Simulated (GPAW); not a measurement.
# HoBi (Fm-3m) in GPAW: single point with PBE

Aim: the single point of HoBi with PBE.

Program: GPAW 26.7.0. These are calculated values, not measurements. Logs are shortened: lines on timing, memory, paths and dates and some standing lists are left out, and cuts for length are marked. The log counts tension as positive stress, the text compression.

### 1 Starting point

The structure is cubic, space group Fm-3m (No. 225). The conventional cell has a = 6.228 Å, b = 6.228 Å, c = 6.228 Å, α = 90.00°, β = 90.00°, γ = 90.00°. Bi (site symmetry m-3m) is surrounded by 6 Ho at 3.11 Å. Ho (site symmetry m-3m) is surrounded by 6 Bi at 3.11 Å.

### 2 Single point, PBE, collinear spin, ferromagnetic start

Contents of HoBi.cif:

```cif
data_HoBi
_cell_length_a 4.40386103
_cell_length_b 4.40386103
_cell_length_c 4.40386103
_cell_angle_alpha 60.00000000
_cell_angle_beta 60.00000000
_cell_angle_gamma 60.00000000
_space_group_name_H-M_alt 'P1'
_space_group_name_Hall 'P 1'
_space_group_IT_number 1
loop_
_space_group_symop_operation_xyz
'x,y,z'
loop_
_atom_site_label
_atom_site_type_symbol
_atom_site_symmetry_multiplicity
_atom_site_Wyckoff_symbol
_atom_site_fract_x
_atom_site_fract_y
_atom_site_fract_z
_atom_site_occupancy
Bi1 Bi 1 a 0.5000000000 0.5000000000 0.5000000000 1
Ho1 Ho 1 a 0.0000000000 0.0000000000 0.0000000000 1
```

Potentials or basis: GPAW PAW data sets (gpaw-data 1.2.1), pw.

On the command line:

```
> OMP_NUM_THREADS=1 gpaw run HoBi.cif -p 'mode=PW(800),xc=PBE,kpts={size:(7,7,7),gamma:True},occupations={name:fermi-dirac,width:0.05},nbands=33,convergence={density:1e-05,energy:1e-05},maxiter=150,txt=gpaw.txt' --properties efsMm -w gs.gpw --modify 'atoms.set_initial_magnetic_moments([0.0, 4.0])'
```

The program printed:

```text
__  _  _
 | _ |_)|_||  |
 |__||  | ||/\| - 26.7.0

Input parameters:
  mode=PW(ecut=800.0),
  convergence={'density': 1e-05, 'energy': 1e-05},
  kpts=MonkhorstPack(size=[7, 7, 7], gamma=True),
  maxiter=150,
  nbands=33,
  occupations=Occupations(name='fermi-dirac', width=0.05),
  xc=XC(name='PBE')

Diagonalizing LCAO Hamiltonian
Converting LCAO to pw mode

                    Bi

       Ho

Atoms  # Å, Bohr magnetons
|   | symbol |        x |        y |        z |    initial magnetic moments |
|---|--------|----------|----------|----------|-----------------------------|
| 0 |     Bi | 4.403861 | 2.542570 | 1.797869 | ( 0.0000,  0.0000,  0.0000) |
| 1 |     Ho | 0.000000 | 0.000000 | 0.000000 | ( 0.0000,  0.0000,  4.0000) |

Unit cell  # Å
| periodic |        x |        y |        z |  lengths |    angles |
|----------|----------|----------|----------|----------|-----------|
|      yes | 4.403861 | 0.000000 | 0.000000 | 4.403861 | 60.000000 |
|      yes | 2.201931 | 3.813856 | 0.000000 | 4.403861 | 60.000000 |
|      yes | 2.201931 | 1.271285 | 3.595737 | 4.403861 | 60.000000 |

Number of symmetries: 48
Symmetry operations  # r_c * U_cc + t_c -> r_c
|    | kind |            matrix            |
|----|------|------------------------------|
|  0 |  σ   |  1, 0, 0,  1, 0,-1,  1,-1, 0 |
|  1 |  C2  |  1, 0, 0,  1,-1, 0,  1, 0,-1 |
|  2 |  E   |  1, 0, 0,  0, 1, 0,  0, 0, 1 |
|  3 |  σ   |  1, 0, 0,  0, 0, 1,  0, 1, 0 |
|  4 |  C4  |  1, 0,-1,  1, 0, 0,  1,-1, 0 |
|  5 |  S6  |  1, 0,-1,  1,-1, 0,  1, 0, 0 |
|  6 |  σ   |  1, 0,-1,  0, 1,-1,  0, 0,-1 |
|  7 |  C3  |  1, 0,-1,  0, 0,-1,  0, 1,-1 |
|  8 |  S6  |  1,-1, 0,  1, 0, 0,  1, 0,-1 |
|  9 |  C4  |  1,-1, 0,  1, 0,-1,  1, 0, 0 |
| 10 |  C3  |  1,-1, 0,  0,-1, 1,  0,-1, 0 |
| 11 |  σ   |  1,-1, 0,  0,-1, 0,  0,-1, 1 |
| 12 |  σ   |  0, 1, 0,  1, 0, 0,  0, 0, 1 |
| 13 |  C4  |  0, 1, 0,  0, 1,-1, -1, 1, 0 |
| 14 |  C3  |  0, 1, 0,  0, 0, 1,  1, 0, 0 |
| 15 |  S6  |  0, 1, 0, -1, 1, 0,  0, 1,-1 |
| 16 |  C2  |  0, 1,-1,  1, 0,-1,  0, 0,-1 |
| 17 |  σ   |  0, 1,-1,  0, 1, 0, -1, 1, 0 |
| 18 |  S4  |  0, 1,-1,  0, 0,-1,  1, 0,-1 |
| 19 |  C4  |  0, 1,-1, -1, 1, 0,  0, 1, 0 |
| 20 |  C3  |  0, 0, 1,  1, 0, 0,  0, 1, 0 |
| 21 |  σ   |  0, 0, 1,  0, 1, 0,  1, 0, 0 |
| 22 |  S6  |  0, 0, 1,  0,-1, 1, -1, 0, 1 |
| 23 |  C4  |  0, 0, 1, -1, 0, 1,  0,-1, 1 |
| 24 |  S4  |  0, 0,-1,  1, 0,-1,  0, 1,-1 |
| 25 |  C3  |  0, 0,-1,  0, 1,-1,  1, 0,-1 |
| 26 |  C2  |  0, 0,-1,  0,-1, 0, -1, 0, 0 |
| 27 |  S6  |  0, 0,-1, -1, 0, 0,  0,-1, 0 |
| 28 |  S4  |  0,-1, 1,  1,-1, 0,  0,-1, 0 |
| 29 |  C4  |  0,-1, 1,  0, 0, 1, -1, 0, 1 |
| 30 |  C2  |  0,-1, 1,  0,-1, 0,  1,-1, 0 |
| 31 |  σ   |  0,-1, 1, -1, 0, 1,  0, 0, 1 |
| 32 |  C3  |  0,-1, 0,  1,-1, 0,  0,-1, 1 |
| 33 |  S6  |  0,-1, 0,  0, 0,-1, -1, 0, 0 |
| 34 |  S4  |  0,-1, 0,  0,-1, 1,  1,-1, 0 |
| 35 |  C2  |  0,-1, 0, -1, 0, 0,  0, 0,-1 |
| 36 |  C2  | -1, 1, 0,  0, 1, 0,  0, 1,-1 |
| 37 |  S6  | -1, 1, 0,  0, 1,-1,  0, 1, 0 |
| 38 |  S4  | -1, 1, 0, -1, 0, 1, -1, 0, 0 |
| 39 |  C3  | -1, 1, 0, -1, 0, 0, -1, 0, 1 |
| 40 |  S6  | -1, 0, 1,  0, 0, 1,  0,-1, 1 |
| 41 |  C2  | -1, 0, 1,  0,-1, 1,  0, 0, 1 |
| 42 |  C3  | -1, 0, 1, -1, 1, 0, -1, 0, 0 |
| 43 |  S4  | -1, 0, 1, -1, 0, 0, -1, 1, 0 |
| 44 |  C2  | -1, 0, 0,  0, 0,-1,  0,-1, 0 |
| 45 |  i   | -1, 0, 0,  0,-1, 0,  0, 0,-1 |
| 46 |  σ   | -1, 0, 0, -1, 1, 0, -1, 0, 1 |
| 47 |  C2  | -1, 0, 0, -1, 0, 1, -1, 1, 0 |

BZ-sampling:
  Number of BZ points: 343
  Number of IBZ points: 20

  Monkhorst-Pack size: [7, 7, 7]
  Monkhorst-Pack shift: [0, 0, 0]

K-points  # in reciprocal-cell coordinates
|     |                                coordinates |     weight |
|-----|--------------------------------------------|------------|
|   0 | (  0.00000000,   0.00000000,   0.00000000) | 0.00291545 |
|   1 | (  0.14285714,   0.14285714,   0.00000000) | 0.01749271 |
|   2 | (  0.14285714,   0.14285714,   0.14285714) | 0.02332362 |
|   3 | (  0.28571429,   0.14285714,   0.14285714) | 0.03498542 |
|   4 | (  0.28571429,   0.28571429,   0.00000000) | 0.01749271 |
|   5 | (  0.28571429,   0.28571429,   0.14285714) | 0.06997085 |
|   6 | (  0.28571429,   0.28571429,   0.28571429) | 0.02332362 |
|   7 | (  0.42857143,  -0.28571429,  -0.28571429) | 0.03498542 |
|   8 | (  0.42857143,   0.28571429,  -0.42857143) | 0.13994169 |
|   9 | (  0.42857143,   0.28571429,  -0.28571429) | 0.06997085 |
| ... |                                            |            |
|  19 | (  0.42857143,   0.42857143,   0.42857143) | 0.02332362 |

Plane wave coefficients: 3123
Cutoff: 800.0 eV

Spin-components: 2 (collinear spins)
Bands:           33
Projectors:      14
Spin-degeneracy: 1
Datatype:        complex128

Parallelization:
  kpt:    1
  domain: 1
  band:   1

Density:
  Valence electrons: 36.0
  Components: 2
  Grid points: [30 30 30]
  Charge: 0.0  # |e|

Potential:
  Grid points: [30 30 30]

species:
  Bi:
    name:    Bismuth
    Z:       83.0
    valence: 15
    core:    68
    charge:  0.0  # [|e|]
    compensation charges:
      type: gauss
      rc: 0.38  # [Å]
      lmax: 2
    cutoffs:
      filter: 2.23  # [Å]
      core: 2.33  # [Å]
    projectors
    | kind |    occ | energy [eV] | rcut [Å] |
    |------|--------|-------------|----------|
    |   6s |  2.000 |     -14.385 |    1.286 |
    |   6p |  3.000 |      -4.580 |    1.275 |
    |   5d | 10.000 |     -27.119 |    1.349 |
    |    s |        |      12.827 |    1.286 |
    |    p |        |      22.631 |    1.275 |
    |    d |        |       0.093 |    1.349 |

    Using partial waves for Bi as LCAO basis

  Ho:
    name:    Holmium
    Z:       67.0
    valence: 21
    core:    46
    charge:  0.0  # [|e|]
    compensation charges:
      type: gauss
      rc: 0.35  # [Å]
      lmax: 2
    cutoffs:
      filter: 1.17  # [Å]
      core: 1.75  # [Å]
    projectors
    | kind |    occ | energy [eV] | rcut [Å] |
    |------|--------|-------------|----------|
    |   5s |  2.000 |     -50.378 |    1.164 |
    |   6s |  2.000 |      -3.789 |    1.164 |
    |   5p |  6.000 |     -25.868 |    1.164 |
    |   6p |  0.000 |      -1.147 |    1.164 |
    |   5d |  0.000 |      -1.042 |    1.164 |
    |   4f | 11.000 |      -3.138 |    1.164 |
    |    d |        |      26.169 |    1.164 |
    |    f |        |      24.074 |    1.164 |

    Using partial waves for Ho as LCAO basis

Reference energy: -928155.342465  # eV

eigensolver:
  PPCG
  Converge bands: occupied
  niter=2

density mixing:
  MSR1-Mixer
  Pratt-step length: 0.05
  Maximum mixing coefficient: 0.75
  Old densities: 10
  SVD Regularization: 0.005
  Good broyden scale: 1.0
  Trust region scale: 1.0
  Backstep threshold: 4.0
  History deletion threshold: 6.0
  Fourier metric: weight=20.0, sigma=0.015

occupation numbers:
  Fermi-Dirac:
    width: 0.0500  # eV

poisson solver:
  ecut: 6400.0  # eV

xc functional:
  name: PBE with 2 nearest neighbor stencil

convergence criteria:
- Maximum integral of absolute [dens]ity change: 1e-05 electrons / valence electron
- Maximum [total energy] change in last 3 cyles: 1e-05 eV / valence electron
- Maximum integral of absolute [eigenst]ate change: 4e-08 eV^2 / valence electron
maximum number of iterations: 150

SCF iterations
|iter     | |      energy | eigst |  dens |  magmom |
|---------|-|-------------|-------|-------|---------|
|iter:   1| |  -25.287703 | +0.13 |       |  +3.8302|
|iter:   2| |  -10.075924 | -1.01 | -0.51 |  +3.6449|
|iter:   3| |   -9.938248 | -2.09 | -1.25 |  +3.6106|
|iter:   4| |   -9.894980 | -3.35 | -1.26 |  +3.6224|
|iter:   5| |  -10.197502 | -2.15 | -1.36 |  +3.7056|
|iter:   6| |   -9.902389 | -2.48 | -1.16 |  +3.6873|
|iter:   7| |   -9.906291 | -3.64 | -1.93 |  +3.7069|
|iter:   8| |   -9.909982 | -3.79 | -2.34 |  +3.7341|
|iter:   9| |   -9.909144 | -4.87 | -2.41 |  +3.7345|
|iter:  10| |   -9.909361 | -5.36 | -3.00 |  +3.7375|
|iter:  11| |   -9.909462c| -6.39 | -3.25 |  +3.7388|
|iter:  12| |   -9.909411c| -6.81 | -3.42 |  +3.7395|
|iter:  13| |   -9.909436c| -6.97 | -3.70 |  +3.7401|
|iter:  14| |   -9.909465c| -7.35 | -4.46 |  +3.7405|
|iter:  15| |   -9.909480c| -7.99c| -4.34 |  +3.7406|
|iter:  16| |   -9.909484c| -7.77c| -4.58 |  +3.7405|
|iter:  17| |   -9.909485c| -8.71c| -5.32c|  +3.7405|

Converged in 17 steps
Energy contributions relative to reference atoms: (reference = -928155.342465)

Energy contributions:
  Kinetic:         -36.315582
  Coulomb:          33.627151
  Zero:             -0.433314
  External:          0.000000
  Xc:               -6.686225
  Entropy:          -0.203028
  Spinorbit:         0.000000
  ----------------------------
  Free energy:     -10.010999
  Extrapolated:     -9.909485

dipole moment: (-44.907373, -25.927284, -18.333358)  # |e|*Ang

Total magnetic moment: (0.000000, 0.000000, 3.740458)

Local magnetic moments
|        x |        y |        z |
|----------|----------|----------|
| 0.000000 | 0.000000 | 0.028344 |  # Bi   0
| 0.000000 | 0.000000 | 3.577223 |  # Ho   1

Fermi level: 7.515
Eigenvalues  # (at kpt = [0.000, 0.000, 0.000])
| band index |      eig [eV] | occ [0-1] |      eig [eV] | occ [0-1] |
|------------|---------------|-----------|---------------|-----------|
|          0 |       -40.462 |     1.000 |       -38.892 |     1.000 |
|        ... |               |           |               |           |
|          8 |       -14.278 |     1.000 |       -14.234 |     1.000 |
|          9 |        -3.348 |     1.000 |        -3.274 |     1.000 |
|         10 |         4.629 |     1.000 |         7.223 |     0.997 |
|         11 |         4.629 |     1.000 |         7.223 |     0.997 |
|         12 |         4.629 |     1.000 |         7.223 |     0.997 |
|         13 |         4.795 |     1.000 |         7.444 |     0.806 |
|         14 |         4.795 |     1.000 |         7.534 |     0.408 |
|         15 |         4.795 |     1.000 |         7.534 |     0.408 |
|         16 |         4.856 |     1.000 |         7.534 |     0.408 |
|         17 |         9.053 |     0.000 |         9.386 |     0.000 |
|         18 |         9.053 |     0.000 |         9.386 |     0.000 |
|         19 |         9.053 |     0.000 |         9.386 |     0.000 |
|         20 |         9.543 |     0.000 |         9.807 |     0.000 |
|         21 |         9.543 |     0.000 |         9.807 |     0.000 |
|         22 |         9.543 |     0.000 |         9.807 |     0.000 |
|        ... |               |           |               |           |
|         32 |        21.042 |     0.000 |        21.432 |     0.000 |

No gap
No difference between direct/indirect transitions

Forces  # eV/Ang
|        x |       y |        z |
|----------|---------|----------|
| -0.00000 | 0.00000 | -0.00000 |  # Bi   0
|  0.00000 | 0.00000 |  0.00000 |  # Ho   1

Stress tensor  # eV/Ang^3
|         x |         y |         z |
|-----------|-----------|-----------|
| -0.026594 |  0.000000 |  0.000000 |
|  0.000000 | -0.026594 | -0.000000 |
|  0.000000 |  0.000000 | -0.026594 |

# Writing to gs.gpw (mode='')
```

Wall time 2.9 min (1 thread of Arm Neoverse V1, shared host); peak memory 0.29 GiB.

What came out:

| Property | Result |
| --- | --- |
| Free energy | -10.0110 eV |
| Pressure | 4.3 GPa |
| Band gap on the k mesh | none (metal or under the smearing width) |
| Net moment | 3.74 μB per cell |
| Site moments | Bi +0.03; Ho +3.58 μB |

Caveat: one-centre terms of the f shell are cut off; the magnetic or orbital state may not be the lowest; spin-orbit coupling is left out, which moves the levels of the heavy elements; without U or exact exchange the f levels are misplaced, which can close gaps and shift moments and volumes.

### 3 The reference run

An earlier run on the cell as given: functional PBE; potentials or basis GPAW PAW data sets (gpaw-data 1.2.1); cutoff 800 eV; basis pw; k mesh 7 × 7 × 7; occupations fermi-dirac, width 0.05 eV; collinear spin, ferromagnetic start; starting moments [0.0, 4.0] μB.

- Pressure: 4.3 GPa
- Band gap on the k mesh: none (metal or under the smearing width)
- Net moment: 3.74 μB per cell
- Site moments: Bi +0.03; Ho +3.58 μB
